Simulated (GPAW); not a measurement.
Runs of GPAW 26.7.0 on Sr. Symmetry: Fm-3m, No. 225, cubic system. The conventional cell has a = 6.085 Å, b = 6.085 Å, c = 6.085 Å, α = 90.00°, β = 90.00°, γ = 90.00°. Sr (site symmetry m-3m) is surrounded by 12 Sr at 4.30 Å. 

```csv
cell,target pressure,gap on the mesh (eV),pressure (GPa)
relaxed,-,none,0.1
relaxed to 20 GPa,20 GPa,none,20.1
relaxed to 2 GPa,2 GPa,0.17,2.0
relaxed to 5 GPa,5 GPa,(a),4.9
relaxed to 10 GPa,10 GPa,none,10.1
relaxed to 30 GPa,30 GPa,none,29.9
```

Alike in all rows: task relaxation of cell and atoms; level PBEsol; potentials or basis PAW data sets generated in the run's folder for this functional, pw; no spin polarisation; k mesh 8 × 8 × 8; cutoff (eV) 600; smearing fermi-dirac 0.05 eV.

Question: Fill in the values left out.

Answer: (a) 0.16.

Caveats: the real-space grid changes only in steps as the cell moves.

A k mesh can miss the band edges, and the runs leave out spin-orbit coupling on Sr.

A gap of «none» marks a metal or a gap under the smearing width.

Time and hardware: 6 timed runs behind this (PBEsol cell relaxation) took 32 to 46 s of wall time each (median 39 s), on one thread of Arm Neoverse V1. The hosts were shared, so the times are rough.
